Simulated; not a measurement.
A run of the program:

File input.yaml:

```yaml
crystal:
  lattice:
    - [0.0, 2.927, 2.927]
    - [2.927, 0.0, 2.927]
    - [2.927, 2.927, 0.0]
  atoms:
    - { symbol: La, position: [0.0, 0.0, 0.0] }
    - { symbol: S, position: [0.5, 0.5, 0.5] }
hamiltonian:
  xc: pbesol
  pseudopotentials: { kind: paw }
kpoints:
  mp_grid: { grid: [8, 8, 8] }
  band_path:
    path:
      - [[0.0, 0.0, 0.0], [0.5, 0.0, 0.5], [0.5, 0.25, 0.75], [0.375, 0.375, 0.75], [0.0, 0.0, 0.0], [0.5, 0.5, 0.5], [0.625, 0.25, 0.625], [0.5, 0.25, 0.75], [0.5, 0.5, 0.5], [0.375, 0.375, 0.75]]
      - [[0.625, 0.25, 0.625], [0.5, 0.0, 0.5]]
    npoints: 14
scf:
  occupations: { method: fermi_dirac, width: 0.05 }
  n_extra_bands: 6
output:
  forces: true
  stress: true
  eigenvalues: true
  fatbands: true
  write_density: true
  write_potential: true
  elf: true
  volumetric_format: npy
```

Potentials or basis: built-in PAW.

The run is started by

```sh
$ dft run input.yaml --threads 2 --pin off --max-ram 5632MiB --backend cpu --events-out ev --progress --plain --runs-dir out
```

Hardware: 2 threads of Arm Neoverse N1, on a shared host.

Estimate the wall time of this run.

Run time: 4.1 s on 2 threads of Arm Neoverse N1, on a shared host, peak memory 0.33 GiB. Counts: scf iterations 6, plane waves 941, k points 29, bands 15.
